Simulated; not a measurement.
Debugging a calculation of TaN

The input below was meant for crystalline TaN, with PBE, plane waves and PAW.

```yaml
crystal:
  lattice:
    - [3.0500010905, 0.0, 0.0]
    - [-1.5250005453, 2.641378426, 0.0]
    - [0.0, 0.0, 4.94]
  atoms:
    - { symbol: Ta, position: [0.3333333333, 0.6666666667, 0.0] }
    - { symbol: Ta, position: [0.6666666667, 0.3333333333, 0.5] }
    - { symbol: "N", position: [0.3333333333, 0.6666666667, 0.385] }
    - { symbol: "N", position: [0.6666666667, 0.3333333333, 0.885] }
basis:
  ecutwfc: 420
kpoints:
  mp_grid: { grid: [15, 15, 8] }
hamiltonian:
  xc: pbe
scf:
  occupations: { method: gaussian, width: 0.1 }
  n_extra_bands: 0
output:
  forces: true
  stress: true
  eigenvalues: true
```

Output, shortened:

```text
Error: inconsistent input (scf.n_extra_bands, scf.occupations.method): n_bands = 18 leaves no empty band above the 18 bands per channel that the deck's 36 electrons occupy, and the occupations search for the Fermi level (a smearing at a finite width, or tetrahedra): a level found among occupied bands alone can fill a metal as an insulator …
```

Problem. What is the cause?
A. Spin-orbit coupling without non-collinear spin
B. A charge on a gapped cell under fixed occupations
C. No empty bands beside a smearing
D. Cartesian positions typed as fractional ones
E. An atom left out of the cell, with fixed occupations

Solution. C. A smearing spreads electrons over states above the Fermi level, and these must be among the bands solved. The cure is more bands.

The change to the input:

```diff
 scf:
-  n_extra_bands: 0
```

Result of the mended run: a pressure of 137.13 GPa, a largest force of 2.356 eV/Å, no gap.

This wurtzite form isn't the usual stable structure of the compound.